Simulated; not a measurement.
## RbGeCl3 squeezed and stretched

A database entry relaxed whole under r2SCAN (P2_1/m):

```yaml
crystal:
  lattice:
    - [5.83585, 0.00000, 0.02470]
    - [0.00000, 6.97999, 0.00000]
    - [-2.22856, 0.00000, 7.66468]
  atoms:
    - { symbol: Rb, position: [0.67592, 0.75000, 0.29240] }
    - { symbol: Rb, position: [0.32408, 0.25000, 0.70760] }
    - { symbol: Ge, position: [0.92418, 0.75000, 0.87771] }
    - { symbol: Ge, position: [0.07582, 0.25000, 0.12229] }
    - { symbol: Cl, position: [0.32224, 0.75000, 0.87328] }
    - { symbol: Cl, position: [0.67776, 0.25000, 0.12672] }
    - { symbol: Cl, position: [0.81092, 0.99486, 0.67574] }
    - { symbol: Cl, position: [0.18908, 0.49486, 0.32426] }
    - { symbol: Cl, position: [0.18908, 0.00514, 0.32426] }
    - { symbol: Cl, position: [0.81092, 0.50514, 0.67574] }
```

The cell was scaled uniformly, its shape held, and the atoms relaxed at each volume with plane-wave PAW DFT (r2SCAN, 500 eV, 6×4×4 Γ-centred mesh, fermi-dirac occupations of width 0.020 eV; no spin, no spin-orbit coupling). One row is withheld.

```json
{"volume (Å³/atom)": "29.384", "energy over the lowest (meV/atom)": "4.7", "pressure (GPa)": "0.86", "gap over mesh and path (eV)": "4.00"}
{"volume (Å³/atom)": "30.009", "energy over the lowest (meV/atom)": "1.9", "pressure (GPa)": "0.53", "gap over mesh and path (eV)": "4.03"}
{"volume (Å³/atom)": "30.635", "energy over the lowest (meV/atom)": "0.4", "pressure (GPa)": "0.25", "gap over mesh and path (eV)": "4.06"}
{"volume (Å³/atom)": "31.260", "energy over the lowest (meV/atom)": "0.0", "pressure (GPa)": "-0.01", "gap over mesh and path (eV)": "4.09"}
{"volume (Å³/atom)": "31.885", "energy over the lowest (meV/atom)": "0.5", "pressure (GPa)": "-0.23", "gap over mesh and path (eV)": "4.12"}
{"volume (Å³/atom)": "32.510", "energy over the lowest (meV/atom)": "?", "pressure (GPa)": "?", "gap over mesh and path (eV)": "?"}
{"volume (Å³/atom)": "33.135", "energy over the lowest (meV/atom)": "3.6", "pressure (GPa)": "-0.57", "gap over mesh and path (eV)": "4.16"}
```

Task: Fit the pressures of the other rows to the third-order Birch-Murnaghan form.

Result: With f = [(V₀/V)^(2/3) − 1]/2 and P = 3B₀f(1 + 2f)^(5/2)[1 + 3(B₀′ − 4)f/2], least squares gives V₀ = 31.24 Å³ an atom, B₀ = 11.6 GPa and B₀′ = 6.1; the rows miss the fit by less than 0.01 GPa. The slope of the energies differs from these pressures by less than 0.05 GPa.

Task: How does the gap move with volume?

Result: A parabola in ln(V/V₀) through the other rows has the slope dE_g/d ln V = +1.4 eV at V₀, so by B₀ the gap moves by -121 meV a GPa at this fixed shape: it narrows under pressure.

Task: What does the withheld row hold?

Result: The fit gives -0.41 GPa at 32.510 Å³; the run gave -0.42 GPa and 1.7 meV an atom. Its gap is 4.14 eV, against 4.14 eV from the parabola.

Caveats: the shape of the cell was held, so B₀ is an upper bound where the axes differ in stiffness; 0 K, fixed nuclei; the symmetry was kept, and this need not be the phase that is stable at 0 K; one mesh for all volumes; r2SCAN gaps lie as a rule under measured ones; the slope of the gap can be off by tens of per cent, more where shallow d levels or spin-orbit coupling act on the edges; pressure is positive in compression.

Timing: 8 timed runs behind this (inputs of 10 atoms) took 2 to 4.5 min of wall time each (median 2.7 min), on 4 threads of Intel Xeon Platinum 8259CL (Skylake/Cascade Lake). Launch command: `dft run input.yaml --threads 4 --pin off --max-ram 10240MiB --backend cpu --events-out ev --progress --plain --runs-dir out`. The hosts were shared, so the times are rough. The program was a development build.
